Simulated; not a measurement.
# ZrN: eigenvalues along the path

```
Zr N
1.0
     0.06853    2.31849    2.31849
     2.31849    0.06853    2.31849
     2.31849    2.31849    0.06853
Zr N
1 1
Direct
  0.00000 0.00000 0.00000
  0.50000 0.50000 0.50000
```

Atom numbers follow the list: Zr1, N2.

The cell is COD entry 4303945, as deposited and not checked against the literature; nothing was relaxed. The listed cell was then made from it by scaling, straining or moving an atom.

Spin polarisation is left out, and whether a magnetic state lies lower isn't shown here.

Computed with an electronic-structure code, DFT, PBE, all-electron LAPW, scalar-relativistic.

Numerical set-up: a Γ-centred 9×9×9 k mesh, Fermi–Dirac smearing of 0.01 eV, basis error target 0.25 meV/atom, no spin polarisation.

Path points, in fractions of the reciprocal vectors: Γ (0.000, 0.000, 0.000), T (0.500, 0.500, 0.500), H2 (0.243, 0.500, 0.757), H0 (-0.243, 0.243, 0.500), L (0.000, 0.000, 0.500), S0 (-0.371, 0.000, 0.371), S2 (0.000, 0.371, 0.629), F (0.000, 0.500, 0.500). Levels in eV from the Fermi level; bands 15 to 21, counted from the lowest band of the run. The gap is zero.

```
# k(1/Å) point b15 b16 b17 b18 b19 b20 b21
0.000 Γ -16.32 -2.80 -2.57 -2.57 -0.82 -0.22 -0.22
0.231 - -16.12 -3.63 -3.09 -3.09 -0.38 0.08 0.08
0.463 - -15.59 -5.06 -4.01 -4.01 0.27 0.75 0.75
0.694 - -14.92 -6.38 -4.80 -4.80 1.07 1.65 1.65
0.925 - -14.34 -7.33 -5.31 -5.31 2.12 2.52 2.52
1.156 T -14.10 -7.69 -5.48 -5.48 2.88 2.92 2.92
1.359 - -14.22 -7.48 -5.39 -5.38 2.38 2.65 3.03
1.563 - -14.52 -6.92 -5.18 -5.13 1.64 2.08 3.40
1.766 - -14.85 -6.22 -4.97 -4.82 1.18 1.48 3.94
1.969 - -15.10 -5.63 -4.85 -4.66 1.00 1.13 4.45
2.172 H2 -15.16 -5.48 -4.82 -4.67 0.98 1.12 4.56
2.358 - -15.16 -5.52 -4.81 -4.68 0.18 2.06 4.37
2.544 - -15.17 -5.55 -4.77 -4.65 -0.40 3.01 3.89
2.730 - -15.17 -5.55 -4.77 -4.65 -0.40 3.01 3.89
2.916 - -15.16 -5.52 -4.81 -4.68 0.18 2.06 4.37
3.102 H0 -15.16 -5.48 -4.82 -4.67 0.98 1.12 4.56
3.294 - -15.04 -5.84 -4.89 -4.81 1.05 1.40 4.17
3.486 - -14.77 -6.43 -5.17 -5.05 1.33 1.96 3.57
3.678 - -14.44 -7.05 -5.60 -5.29 1.91 2.63 3.05
3.870 - -14.15 -7.53 -5.90 -5.51 2.63 2.79 3.30
4.062 L -14.04 -7.71 -6.00 -5.60 2.51 3.52 3.54
4.302 - -14.28 -7.32 -5.81 -5.42 1.96 2.62 3.00
4.543 - -14.88 -6.29 -5.25 -4.88 1.02 1.38 1.89
4.784 - -15.56 -4.86 -4.37 -4.06 0.27 0.37 0.81
5.024 - -16.11 -3.42 -3.33 -3.10 -0.50 -0.02 0.06
5.265 Γ -16.32 -2.80 -2.57 -2.57 -0.82 -0.22 -0.22
5.559 - -16.02 -3.77 -3.66 -3.04 -0.48 -0.07 0.43
5.852 - -15.33 -5.52 -4.90 -3.88 0.24 0.41 2.10
6.145 - -14.74 -6.62 -5.56 -4.53 1.20 1.27 3.27
6.439 - -14.71 -6.58 -5.45 -4.78 1.91 2.20 2.57
6.732 S0 -15.18 -5.56 -4.76 -4.64 -0.48 3.29 3.66
6.895 - -15.08 -5.76 -4.86 -4.76 0.04 2.65 3.85
7.058 - -15.01 -5.91 -4.91 -4.84 0.80 1.78 4.05
7.220 - -15.01 -5.91 -4.91 -4.84 0.80 1.78 4.05
7.383 - -15.08 -5.76 -4.86 -4.76 0.04 2.65 3.85
7.546 S2 -15.18 -5.56 -4.76 -4.64 -0.48 3.29 3.66
7.647 - -15.36 -5.09 -4.69 -4.29 -1.21 3.66 3.98
7.749 - -15.53 -4.64 -4.62 -3.91 -1.84 3.99 4.24
7.850 - -15.67 -4.59 -4.17 -3.57 -2.37 3.89 4.40
7.952 - -15.75 -4.56 -3.76 -3.33 -2.81 3.53 4.54
8.054 F -15.78 -4.55 -3.52 -3.24 -3.05 3.40 4.58
```

Cost: the run behind this (2 atoms in its input) took 21 s of wall time on one thread of Arm Neoverse V2, with a peak memory of 0.41 GiB. Launch command: `dft run input.yaml --threads 1 --pin off --max-ram 3072MiB --backend cpu --events-out ev --progress --plain --runs-dir out`. The host was shared, so the time is rough. The program was a development build.
